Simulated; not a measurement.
TiNi:

```xyz
2
Lattice="2.9881 0.0000 0.0000 0.0000 2.9881 0.0000 0.0000 0.0000 2.9881" Properties=species:S:1:pos:R:3 pbc="T T T"
Ni    0.0000    0.0000    0.0000
Ti    1.4940    1.4940    1.4940
```

The cell comes from a database or a generator and needn't be the stable form of this composition.

```yaml
Program: an electronic-structure code
Task: relaxation of cell and atoms
Functional: RPBE
Potentials_or_basis: built-in PAW
Cutoff: "420 eV (not typed: the program's choice for these potentials)"
k_mesh: 9 × 9 × 9
Occupations: fermi-dirac, width 0.05 eV
Spin: collinear spin, ferromagnetic start
Starting_moments: "[1.0, 1.0] μB"
```

At the start: volume 13.34 Å³/atom.

Problem. Where does the relaxation end?

Solution. It ends after 4 steps and the volume is 14.01 Å³/atom (+5.1 %); space group Pm-3m (No. 221, to 0.05 Å); moment 0.00 μB per cell.

Step by step:
```csv
step,energy change (eV),largest force (eV/Å),volume (Å³)
1,0.0000,0.0000,26.68
2,-0.0323,0.0000,27.96
3,-0.0323,0.0000,28.03
4,-0.0326,0.0000,28.03
```

Final structure:
```
Ni Ti
1.0
     3.03755    0.00000    0.00000
     0.00000    3.03755    0.00000
     0.00000    0.00000    3.03755
Ni Ti
1 1
Direct
  0.00000 0.00000 0.00000
  0.50000 0.50000 0.50000
```

Caveat: the plane-wave basis is chosen anew once the cell has moved, so the energies of steps on either side of that aren't comparable; the PAW data sets come from PBE, with cores solved anew for the run's functional, which leaves a small shift of forces and pressure; the starting moments weren't kept.

Run time: the RPBE cell relaxation behind this (2 atoms in its input) needed 9.8 s on 2 threads of Arm Neoverse V1, with a peak memory of 0.33 GiB. The command was `dft run input.yaml --threads 2 --pin off --max-ram 5632MiB --backend cpu --events-out ev --progress --plain --runs-dir out`. The host was shared, so the time is rough. The program was a development build.
